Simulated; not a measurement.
## CuS: the effect of target pressure

The system is CuS.

```
Cu S
1.0
     0.00000    2.43990    2.43990
     2.43990    0.00000    2.43990
     2.43990    2.43990    0.00000
Cu S
1 1
Direct
  0.00000 0.00000 0.00000
  0.50000 0.50000 0.50000
```

Measurements of this composition are mostly on another form, of space group No. 194.

Alike in all runs:

* Program: an electronic-structure code
* Task: relaxation of cell and atoms
* Functional: PBEsol
* Potentials or basis: all-electron LAPW, scalar-relativistic
* Basis error allowed: 0.001 eV/atom
* k mesh: 9 × 9 × 9
* Occupations: fermi-dirac, width 0.05 eV
* Spin: no spin polarisation

Each run relaxes the cell or the atoms first.

```csv
target pressure,target pressure,relaxed volume (Å³/atom)
0 GPa,-,13.85
2 GPa,2 GPa,13.64
5 GPa,5 GPa,13.35
10 GPa,10 GPa,?
20 GPa,20 GPa,12.27
30 GPa,30 GPa,11.75
```

**Question.** What does the run with target pressure 10 GPa give?

**Answer.** Relaxed volume 12.93 Å³/atom.

Worked out: In Murnaghan's law V^(-B') rises as a straight line in P. The other rows fit best with B' = 4.3, V0 = 13.85 Å³/atom and B0 = 125 GPa, which gives 12.93 Å³/atom at 10 GPa, against the run's 12.93.

Caveats: the run has no spin polarisation; the volume moved by over 15 % (some runs).

Runs at the PBE level aren't shown here.

Time and hardware: 6 timed runs behind this (PBEsol cell relaxation; inputs of 2 atoms) took 23 to 27 s of wall time each (median 24 s), on one thread of Arm Neoverse V2. Launch command: `dft run input.yaml --threads 1 --pin off --max-ram 3072MiB --backend cpu --events-out ev --progress --plain --runs-dir out`. The hosts were shared, and the program was a development build.
